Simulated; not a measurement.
LaH3: what the numbers say

Computed with an electronic-structure code (plane waves, PAW, 500 eV cutoff): r²SCAN, scalar-relativistic, no spin polarisation, Γ-centred 12×12×12 mesh, 0.05 eV Gaussian smearing; PAW files: the program's generated set soft_2.

The chain of runs began from a structure of the Materials Project database, expanded in volume; all values here are this work's own. Such entries can be computed or ordered models and not known phases.

The relaxed structure (symmetry read at 0.01 Å). It takes space group I4/mmm (No. 139, tetragonal). Conventional cell: a = 3.927 Å, b = 3.927 Å, c = 5.603 Å, α = 90.00°, β = 90.00°, γ = 90.00°. H (site symmetry -4m2) is surrounded by 4 H at 2.41 Å and 4 La at 2.41 Å. H (site symmetry 4/mmm) has 8 H at 2.41 Å as nearest neighbours. Around La (site symmetry 4/mmm) lie 8 H at 2.41 Å. (Shells end 15 % past the nearest neighbour.)

**Question.** Should it be a metal or an insulator?

**Answer.** Formal charges H⁻, La³⁺ balance and leave closed shells on every ion, so a band insulator is expected, and the gap is 0.12 eV (close to the smearing width).

**Question.** How ionic is it?

**Answer.** Bader charges against formal ones: H −0.62 (−1), La +1.86 (+3). The cations give up 62 % of the formal charge; Bader charges stay under formal ones because the anions' density reaches into the cations' basins, the more so the higher the formal charge and the softer the anion.

**Question.** How stiff is it, in energy terms?

**Answer.** B0·V0 = 81.1 GPa × 10.81 Å³ = 5.48 eV/atom sets the scale: near the minimum ΔE ≈ ½ B0 V0 x², with x = V/V0 − 1, and a pressure of 0.8 GPa squeezes the volume by about 1 %. At the ends of the curve: x = −4.1 % predicts 4.6 meV/atom and the run gives 4.9; x = +6.9 % predicts 13.0 meV/atom and the run gives 11.7. The curve is steeper than the parabola on the compressed side and flatter on the expanded side: the bulk modulus rises with pressure.

All results together:

- Volume: 10.80 Å³/atom
- Band gap: 0.12 eV (close to the smearing width)
- Smallest direct gap: 0.25 eV
- Bader charges: H -0.64, -0.59; La 1.86 e
- f electrons (orthogonalised atomic orbitals): La 0.25
- Formation energy from the elements (0 K, uncorrected): -0.68 eV/atom
- Bulk modulus (Birch–Murnaghan): 81 GPa
- Pressure derivative B0′: 3.8
- Shear modulus (Hill): 33 GPa
- Young's modulus: 86 GPa
- Poisson's ratio: 0.32
- Elastically stable: yes

Scalar-relativistic only: spin–orbit splittings of the heavy atoms' levels are missing.

Wall-clock times with 4 atoms in the input, where recorded: r2SCAN fixed-volume relaxation (5 runs), 5.9 to 6.5 s each; r2SCAN single point, 15 s; r2SCAN elastic-constant run, 96 s. They ran on 4 threads of Arm Neoverse V2. Launch command: `dft run input.yaml --threads 4 --pin off --max-ram 7168MiB --backend cpu --events-out ev --progress --plain --runs-dir out`. Each time covers all that its run computed. The hosts were shared with other jobs. The program was a development build.
